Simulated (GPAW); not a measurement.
# BeSe (F-43m) in GPAW: convergence with basis set

Aim: find how far basis set must go before the results for BeSe settle, at RPBE. This setting moves, with any that are tied to it; all else stays.

Program: GPAW 26.7.0. These are calculated values, not measurements. Logs are shortened: lines on timing, memory, paths and dates and some standing lists are left out, and cuts for length are marked. The log counts tension as positive stress, the text compression.

**1. Starting point**

It takes space group F-43m (No. 216, cubic). The conventional cell has a = 5.070 Å, b = 5.070 Å, c = 5.070 Å, α = 90.00°, β = 90.00°, γ = 90.00°. Around Se (site symmetry -43m) lie 4 Be at 2.20 Å. Around Be (site symmetry -43m) lie 4 Se at 2.20 Å.

**2. With basis set lcao:sz(dzp)**

File run.py:

```python
from ase import Atoms
from ase.dft.bandgap import bandgap
from ase.io import write
from gpaw import GPAW

atoms = Atoms(['Se', 'Be'],
              cell=[[0.0, 2.535, 2.535],
                    [2.535, 0.0, 2.535],
                    [2.535, 2.535, 0.0]],
              scaled_positions=[[0.75, 0.75, 0.75],
                                [0.0, 0.0, 0.0]],
              pbc=True)

calc = GPAW(mode='lcao',
            h=0.16,
            basis='sz(dzp)',
            xc='RPBE',
            kpts={'size': (9, 9, 9), 'gamma': True},
            occupations={'name': 'fermi-dirac', 'width': 0.05},
            convergence={'density': 1e-05, 'energy': 1e-05},
            maxiter=100,
            txt='gpaw.txt')
atoms.calc = calc
energy = atoms.get_potential_energy()
forces = atoms.get_forces()
calc.write('gs.gpw')
write('result.traj', atoms)
print(f'Energy: {energy:.6f} eV')
print('Forces (eV/A):')
print(forces.round(4))
print('Fermi level:', round(calc.get_fermi_level(), 4), 'eV')
print(f'Gap: {bandgap(calc)[0]:.4f} eV, direct: {bandgap(calc, direct=True)[0]:.4f} eV')
```

Potentials or basis: the program's PAW data sets (release 1.2.1) made for this functional, lcao:sz(dzp).

Command:

```console
$ OMP_NUM_THREADS=1 python run.py
```

gpaw.txt:

```text
__  _  _
 | _ |_)|_||  |
 |__||  | ||/\| - 26.7.0

Input parameters:
  mode=LCAO(),
  basis={'default': 'sz(dzp)'},
  convergence={'density': 1e-05, 'energy': 1e-05},
  h=0.16,
  kpts=MonkhorstPack(size=(9, 9, 9), gamma=True),
  maxiter=100,
  occupations=Occupations(name='fermi-dirac', width=0.05),
  xc=XC(name='RPBE')

                   Se

       Be

Atoms  # Å, Bohr magnetons
|   | symbol |        x |        y |        z |    initial magnetic moments |
|---|--------|----------|----------|----------|-----------------------------|
| 0 |     Se | 3.802500 | 3.802500 | 3.802500 | ( 0.0000,  0.0000,  0.0000) |
| 1 |     Be | 0.000000 | 0.000000 | 0.000000 | ( 0.0000,  0.0000,  0.0000) |

Unit cell  # Å
| periodic |        x |        y |        z |  lengths |    angles |
|----------|----------|----------|----------|----------|-----------|
|      yes | 0.000000 | 2.535000 | 2.535000 | 3.585031 | 60.000000 |
|      yes | 2.535000 | 0.000000 | 2.535000 | 3.585031 | 60.000000 |
|      yes | 2.535000 | 2.535000 | 0.000000 | 3.585031 | 60.000000 |

Number of symmetries: 24
Symmetry operations  # r_c * U_cc + t_c -> r_c
|    | kind |            matrix            |
|----|------|------------------------------|
|  0 |  E   |  1, 0, 0,  0, 1, 0,  0, 0, 1 |
|  1 |  σ   |  1, 0, 0,  0, 0, 1,  0, 1, 0 |
|  2 |  σ   |  1, 0,-1,  0, 1,-1,  0, 0,-1 |
|  3 |  C3  |  1, 0,-1,  0, 0,-1,  0, 1,-1 |
|  4 |  C3  |  1,-1, 0,  0,-1, 1,  0,-1, 0 |
|  5 |  σ   |  1,-1, 0,  0,-1, 0,  0,-1, 1 |
|  6 |  σ   |  0, 1, 0,  1, 0, 0,  0, 0, 1 |
|  7 |  C3  |  0, 1, 0,  0, 0, 1,  1, 0, 0 |
|  8 |  C2  |  0, 1,-1,  1, 0,-1,  0, 0,-1 |
|  9 |  S4  |  0, 1,-1,  0, 0,-1,  1, 0,-1 |
| 10 |  C3  |  0, 0, 1,  1, 0, 0,  0, 1, 0 |
| 11 |  σ   |  0, 0, 1,  0, 1, 0,  1, 0, 0 |
| 12 |  S4  |  0, 0,-1,  1, 0,-1,  0, 1,-1 |
| 13 |  C3  |  0, 0,-1,  0, 1,-1,  1, 0,-1 |
| 14 |  S4  |  0,-1, 1,  1,-1, 0,  0,-1, 0 |
| 15 |  C2  |  0,-1, 1,  0,-1, 0,  1,-1, 0 |
| 16 |  C3  |  0,-1, 0,  1,-1, 0,  0,-1, 1 |
| 17 |  S4  |  0,-1, 0,  0,-1, 1,  1,-1, 0 |
| 18 |  S4  | -1, 1, 0, -1, 0, 1, -1, 0, 0 |
| 19 |  C3  | -1, 1, 0, -1, 0, 0, -1, 0, 1 |
| 20 |  C3  | -1, 0, 1, -1, 1, 0, -1, 0, 0 |
| 21 |  S4  | -1, 0, 1, -1, 0, 0, -1, 1, 0 |
| 22 |  σ   | -1, 0, 0, -1, 1, 0, -1, 0, 1 |
| 23 |  C2  | -1, 0, 0, -1, 0, 1, -1, 1, 0 |

BZ-sampling:
  Number of BZ points: 729
  Number of IBZ points: 35

  Monkhorst-Pack size: [9, 9, 9]
  Monkhorst-Pack shift: [0, 0, 0]

K-points  # in reciprocal-cell coordinates
|     |                                coordinates |     weight |
|-----|--------------------------------------------|------------|
|   0 | (  0.00000000,   0.00000000,   0.00000000) | 0.00137174 |
|   1 | (  0.11111111,   0.11111111,   0.00000000) | 0.00823045 |
|   2 | (  0.11111111,   0.11111111,   0.11111111) | 0.01097394 |
|   3 | (  0.22222222,   0.11111111,   0.11111111) | 0.01646091 |
|   4 | (  0.22222222,   0.22222222,   0.00000000) | 0.00823045 |
|   5 | (  0.22222222,   0.22222222,   0.11111111) | 0.03292181 |
|   6 | (  0.22222222,   0.22222222,   0.22222222) | 0.01097394 |
|   7 | (  0.33333333,   0.22222222,   0.11111111) | 0.03292181 |
|   8 | (  0.33333333,   0.22222222,   0.22222222) | 0.03292181 |
|   9 | (  0.33333333,   0.33333333,  -0.33333333) | 0.01646091 |
| ... |                                            |            |
|  34 | (  0.44444444,   0.44444444,   0.44444444) | 0.01097394 |

basis functions: 5
Spin-components: 1 (collinear spins)
Bands:           5
Projectors:      8
Spin-degeneracy: 2
Datatype:        <class 'complex'>

Parallelization:
  kpt:    1
  domain: 1
  band:   1

Density:
  Valence electrons: 8.0
  Components: 1
  Grid points: [20 20 20]
  Charge: 0.0  # |e|

Potential:
  Grid points: [20 20 20]

species:
  Se:
    name:    Selenium
    Z:       34.0
    valence: 6
    core:    28
    charge:  0.0  # [|e|]
    compensation charges:
      type: gauss
      rc: 0.27  # [Å]
      lmax: 2
    cutoffs:
      filter: 1.77  # [Å]
      core: 2.67  # [Å]
    projectors
    | kind |    occ | energy [eV] | rcut [Å] |
    |------|--------|-------------|----------|
    |   4s |  2.000 |     -17.221 |    0.847 |
    |   4p |  4.000 |      -6.481 |    1.005 |
    |    s |        |       9.991 |    0.847 |
    |    p |        |      20.730 |    1.005 |
    |    d |        |       0.000 |    0.847 |

    LCAO basis set for Se:
      Name: sz(dzp)
      File: <dir>
      Number of radial functions: 2
      Number of spherical harmonics: 4
[... 109 lines left out ...]
  Number of IBZ points: 35

  Monkhorst-Pack size: [9, 9, 9]
  Monkhorst-Pack shift: [0, 0, 0]

K-points  # in reciprocal-cell coordinates
|     |                                coordinates |     weight |
|-----|--------------------------------------------|------------|
|   0 | (  0.00000000,   0.00000000,   0.00000000) | 0.00137174 |
|   1 | (  0.11111111,   0.11111111,   0.00000000) | 0.00823045 |
|   2 | (  0.11111111,   0.11111111,   0.11111111) | 0.01097394 |
|   3 | (  0.22222222,   0.11111111,   0.11111111) | 0.01646091 |
|   4 | (  0.22222222,   0.22222222,   0.00000000) | 0.00823045 |
|   5 | (  0.22222222,   0.22222222,   0.11111111) | 0.03292181 |
|   6 | (  0.22222222,   0.22222222,   0.22222222) | 0.01097394 |
|   7 | (  0.33333333,   0.22222222,   0.11111111) | 0.03292181 |
|   8 | (  0.33333333,   0.22222222,   0.22222222) | 0.03292181 |
|   9 | (  0.33333333,   0.33333333,  -0.33333333) | 0.01646091 |
| ... |                                            |            |
|  34 | (  0.44444444,   0.44444444,   0.44444444) | 0.01097394 |

basis functions: 5
Spin-components: 1 (collinear spins)
Bands:           5
Projectors:      8
Spin-degeneracy: 2
Datatype:        <class 'complex'>

Parallelization:
  kpt:    1
  domain: 1
  band:   1

Density:
  Valence electrons: 8.0
  Components: 1
  Grid points: [20 20 20]
  Charge: 0.0  # |e|

Potential:
  Grid points: [20 20 20]

species:
  Se:
    name:    Selenium
    Z:       34.0
    valence: 6
    core:    28
    charge:  0.0  # [|e|]
    compensation charges:
      type: gauss
      rc: 0.27  # [Å]
      lmax: 2
    cutoffs:
      filter: 1.77  # [Å]
      core: 2.67  # [Å]
    projectors
    | kind |    occ | energy [eV] | rcut [Å] |
    |------|--------|-------------|----------|
    |   4s |  2.000 |     -17.221 |    0.847 |
    |   4p |  4.000 |      -6.481 |    1.005 |
    |    s |        |       9.991 |    0.847 |
    |    p |        |      20.730 |    1.005 |
    |    d |        |       0.000 |    0.847 |

    LCAO basis set for Se:
      Name: sz(dzp)
      File: <dir>
      Number of radial functions: 2
      Number of spherical harmonics: 4
        l=0, rc=5.7344 Bohr: 4s-sz confined orbital
        l=1, rc=7.2656 Bohr: 4p-sz confined orbital
      Number of RI-basis functions 0

  Be:
    name:    Beryllium
    Z:       4.0
    valence: 2
    core:    2
    charge:  0.0  # [|e|]
    compensation charges:
      type: gauss
      rc: 0.25  # [Å]
      lmax: 2
    cutoffs:
      filter: 1.42  # [Å]
      core: 1.77  # [Å]
    projectors
    | kind |    occ | energy [eV] | rcut [Å] |
    |------|--------|-------------|----------|
    |   2s |  2.000 |      -5.629 |    0.794 |
    |   2p |  0.000 |      -2.014 |    0.794 |
    |    s |        |      21.582 |    0.794 |

    LCAO basis set for Be:
      Name: sz(dzp)
      File: <dir>
      Number of radial functions: 1
      Number of spherical harmonics: 1
        l=0, rc=8.2188 Bohr: 2s-sz confined orbital
      Number of RI-basis functions 0

Reference energy: -66509.282169  # eV

eigensolver:
  <gpaw.new.lcao.eigensolver.LCAOEigensolver object>
density mixing:
  MSR1-Mixer
  Pratt-step length: 0.05
  Maximum mixing coefficient: 0.75
  Old densities: 10
  SVD Regularization: 0.005
  Good broyden scale: 1.0
  Trust region scale: 1.0
  Backstep threshold: 4.0
  History deletion threshold: 6.0
  Fourier metric: weight=20.0, sigma=0.015

occupation numbers:
  Fermi-Dirac:
    width: 0.0500  # eV

FastPoissonSolver using
    Stencil: 12*3+1=37 point O(h^6) finite-difference Laplacian
    FFT axes: [np.int64(0), np.int64(1), np.int64(2)]
    FST axes: []

xc functional:
  name: RPBE with 2 nearest neighbor stencil
interpolation: tri-quintic # 5. degree polynomial

convergence criteria:
- Maximum integral of absolute [dens]ity change: 1e-05 electrons / valence electron
- Maximum [total energy] change in last 3 cyles: 1e-05 eV / valence electron
- Maximum integral of absolute [eigenst]ate change: 4e-08 eV^2 / valence electron
maximum number of iterations: 100

SCF iterations
|iter     | |      energy | eigst |  dens |
|---------|-|-------------|-------|-------|
|iter:   1| |   -3.735798 |      c|       |
|iter:   2| |   -3.616995 |      c| -0.73 |
|iter:   3| |   -2.806243 |      c| -0.75 |
|iter:   4| |   -2.769675 |      c| -1.40 |
|iter:   5| |   -2.769602 |      c| -2.71 |
|iter:   6| |   -2.769590 |      c| -3.25 |
|iter:   7| |   -2.769590c|      c| -5.01c|

Converged in 7 steps
Energy contributions relative to reference atoms: (reference = -66509.282169)

Energy contributions:
  Kinetic:          93.656343
  Coulomb:         -80.746783
  Zero:              0.041053
  External:          0.000000
  Xc:              -15.720204
  Entropy:          -0.000000
  Spinorbit:         0.000000
  ----------------------------
  Free energy:      -2.769590
  Extrapolated:     -2.769590

dipole moment: (-1.612243, -1.612243, -1.612243)  # |e|*Ang

Fermi level: 8.285
Eigenvalues  # (at kpt = [0.000, 0.000, 0.000])
| band index |      eig [eV] | occ [0-2] |
|------------|---------------|-----------|
|          0 |        -7.387 |     2.000 |
|          1 |         7.368 |     2.000 |
|          2 |         7.369 |     2.000 |
|          3 |         7.369 |     2.000 |
|          4 |        11.005 |     0.000 |

Gap: 3.636 eV
Transition (v -> c):
  (s=0, k=0, n=3, [0.00, 0.00, 0.00]) -> (s=0, k=0, n=4, [0.00, 0.00, 0.00])
No difference between direct/indirect transitions

Forces  # eV/Ang
|        x |        y |       z |
|----------|----------|---------|
|  0.00000 | -0.00000 | 0.00000 |  # Se   0
| -0.00000 | -0.00000 | 0.00000 |  # Be   1

# Writing to gs.gpw (mode='')
```

Run time: 8.1 s. Hardware: 1 thread of Arm Neoverse V2, shared host; peak memory 0.15 GiB.

What came out:

| Item | Value |
| --- | --- |
| Free energy | -2.7696 eV |
| Band gap on the k mesh | 3.64 eV, direct |

**3. With basis set lcao:szp(dzp)**

run.py, as its differences from that of step 2:

```diff
@@ -15,3 +15,3 @@
             h=0.16,
-            basis='sz(dzp)',
+            basis='szp(dzp)',
             xc='RPBE',
```

Potentials or basis: the program's PAW data sets (release 1.2.1) made for this functional, lcao:szp(dzp).

Command:

```console
$ OMP_NUM_THREADS=1 python run.py
```

Run time: 33 s. Hardware: 1 thread of Arm Neoverse V2, shared host; peak memory 0.16 GiB.

Results:

* Free energy: -7.2075 eV
* Band gap on the k mesh: 4.78 eV, direct

**4. With basis set lcao:dz(dzp)**

run.py, as its differences from that of step 3:

```diff
@@ -15,3 +15,3 @@
             h=0.16,
-            basis='szp(dzp)',
+            basis='dz(dzp)',
             xc='RPBE',
```

Potentials or basis: the program's PAW data sets (release 1.2.1) made for this functional, lcao:dz(dzp).

Command:

```console
$ OMP_NUM_THREADS=1 python run.py
```

Run time: 12 s. Hardware: 1 thread of Arm Neoverse V2, shared host; peak memory 0.15 GiB.

Results:

```
Free energy            : -4.5117 eV
Band gap on the k mesh : 4.06 eV, direct
```

**5. With basis set lcao:dzp**

run.py, as its differences from that of step 4:

```diff
@@ -15,3 +15,3 @@
             h=0.16,
-            basis='dz(dzp)',
+            basis='dzp',
             xc='RPBE',
```

Potentials or basis: the program's PAW data sets (release 1.2.1) made for this functional, lcao:dzp.

Command:

```console
$ OMP_NUM_THREADS=1 python run.py
```

Wall time 41 s (1 thread of Arm Neoverse V2, shared host); peak memory 0.16 GiB.

The run converged. Its results:

- Free energy: -7.4440 eV
- Band gap on the k mesh: 3.69 eV, indirect (least direct gap 4.80 eV)

**6. With basis set fd**

run.py, as its differences from that of step 5:

```diff
@@ -13,5 +13,4 @@
 
-calc = GPAW(mode='lcao',
+calc = GPAW(mode='fd',
             h=0.16,
-            basis='dzp',
             xc='RPBE',
@@ -19,2 +18,3 @@
             occupations={'name': 'fermi-dirac', 'width': 0.05},
+            nbands=11,
             convergence={'density': 1e-05, 'energy': 1e-05},
```

Potentials or basis: the program's PAW data sets (release 1.2.1) made for this functional, fd.

Command:

```console
$ OMP_NUM_THREADS=1 python run.py
```

It took 18 s on 1 thread of Arm Neoverse V2, shared host; peak memory 0.21 GiB.

The run converged. Its results:

| Quantity | Value |
| --- | --- |
| Free energy | -8.0741 eV |
| Band gap on the k mesh | 2.71 eV, indirect (least direct gap 4.84 eV) |

**7. With basis set pw**

run.py, as its differences from that of step 6:

```diff
@@ -3,3 +3,4 @@
 from ase.io import write
-from gpaw import GPAW
+from ase.units import GPa
+from gpaw import GPAW, PW
 
@@ -13,4 +14,3 @@
 
-calc = GPAW(mode='fd',
-            h=0.16,
+calc = GPAW(mode=PW(800),
             xc='RPBE',
@@ -25,2 +25,3 @@
 forces = atoms.get_forces()
+stress = atoms.get_stress()
 calc.write('gs.gpw')
@@ -30,2 +31,3 @@
 print(forces.round(4))
+print('Stress (GPa):', (stress / GPa).round(3))
 print('Fermi level:', round(calc.get_fermi_level(), 4), 'eV')
```

Potentials or basis: the program's PAW data sets (release 1.2.1) made for this functional, pw.

Command:

```console
$ OMP_NUM_THREADS=1 python run.py
```

Run time: 9.7 s. Hardware: 1 thread of Arm Neoverse V2, shared host; peak memory 0.15 GiB.

The run converged. Its results:

```yaml
Free_energy: -8.0910 eV
Pressure: 8.2 GPa
Band_gap_on_the_k_mesh: 2.71 eV, indirect (least direct gap 4.84 eV)
```

**8. Summary**

| basis set | energy less the tightest run, at zero smearing (meV/atom) | gap on the mesh (eV) | SCF cycles | CPU time (s) | peak memory (GiB) |
| --- | --- | --- | --- | --- | --- |
| lcao:sz(dzp) | 2660.71 | 3.636 | 7 | 8.1 | 0.15 |
| lcao:szp(dzp) | 441.74 | 4.781 | 8 | 33 | 0.16 |
| lcao:dz(dzp) | 1789.65 | 4.058 | 8 | 12 | 0.15 |
| lcao:dzp | 323.52 | 3.689 | 9 | 41 | 0.16 |
| fd | 8.44 | 2.707 | 10 | 18 | 0.21 |
| pw | 0.00 | 2.707 | 9 | 9.7 | 0.15 |

Against the tightest run, the gap on the mesh stays within 0.01 eV from fd on. Not settled before the last step: the energy (to 1 meV/atom). The tightest run that finished is the yardstick and may itself not be fully converged.

Caveats: an odd mesh through Γ misses points on the zone boundary, where band edges often lie.
